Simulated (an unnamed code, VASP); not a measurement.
## Two plane-wave programs on CdSe

The input INCAR:

```
SYSTEM = CdSe
PREC     = Accurate       ! precision mode
ENCUT    = 520            ! plane-wave cutoff, eV
EDIFF    = 1E-6           ! SCF threshold, eV
ISMEAR   = 0              ! smearing method
SIGMA    = 0.05           ! smearing width, eV
LREAL    = .False.        ! projectors in reciprocal space
LASPH    = .True.         ! aspherical terms in the spheres
NELM     = 100            ! most SCF steps
ALGO     = Normal         ! electronic algorithm
ISIF     = 2              ! what is computed and relaxed
LWAVE    = .False.        ! write WAVECAR
LCHARG   = .True.         ! write CHGCAR
GGA      = PE             ! functional
LELF     = .True.         ! ELF
LVHAR    = .True.       
NBANDS   = 26             ! bands
```

File KPOINTS:

```
Automatic mesh
0
Gamma
  6 6 4
  0 0 0
```

The input POSCAR:

```
CdSe
1.0
    0.0000000000     -3.0984146730     -3.0984146730
    0.0000000000      3.0984146730     -3.0984146730
    6.1968293460      0.0000000000      0.0000000000
Cd Se
2 2
Direct
    0.5000000000      0.5000000000      0.5000000000
    0.0000000000      0.0000000000      0.0000000000
    0.0000000000      0.5000000000      0.2500000000
    0.5000000000      0.0000000000      0.7500000000
```

Input for the unnamed code:

```yaml
crystal:
  lattice:
    - [0.0, -3.098414673, -3.098414673]
    - [0.0, 3.098414673, -3.098414673]
    - [6.196829346, 0.0, 0.0]
  atoms:
    - { symbol: Cd, position: [0.5, 0.5, 0.5] }
    - { symbol: Cd, position: [0.0, 0.0, 0.0] }
    - { symbol: Se, position: [0.0, 0.5, 0.25] }
    - { symbol: Se, position: [0.5, 0.0, 0.75] }
basis:
  ecutwfc: 420
kpoints:
  mp_grid: { grid: [6, 6, 4] }
hamiltonian:
  xc: pbe
scf:
  occupations: { method: gaussian, width: 0.05 }
output:
  forces: true
  stress: true
  eigenvalues: true
```

Alike in both runs: task single point; functional PBE; k mesh 6 × 6 × 4; occupations gaussian, width 0.05 eV; no spin polarisation.

```csv
,VASP,unnamed code
version,VASP 6.6.1,unnamed code
potentials or method,"VASP PAW PBE potentials, release 64 (Cd, Se)","scalar-relativistic, plane waves, PAW"
plane-wave cutoff (eV),520,420
valence electrons in the cell,36,72
```

|  | VASP | unnamed code | unnamed code less VASP |
| --- | --- | --- | --- |
| gap on the k mesh at the Fermi level (eV) | 0.49 | 0.49 | +0.001 |
| least direct gap on the mesh (eV) | 0.49 | 0.49 | +0.001 |
| pressure (GPa) | 0.2 | 0.0 | -0.24 |

The functional is the same, so the differences come from potentials, cutoffs and numerics. The two sets of potentials don't hold the same shells in valence.

How long it took:

- unnamed code: 12 s of wall time on 1 thread of an Arm Neoverse V2, started by `dft run input.yaml --threads 1 --pin off --max-ram 2560MiB --backend cpu --events-out ev --progress --plain --runs-dir out`.

Each run was timed once on a shared host, so it is rough. A time includes anything else that the run computed. The unnamed code was a development build. These times show the scale of the cost.
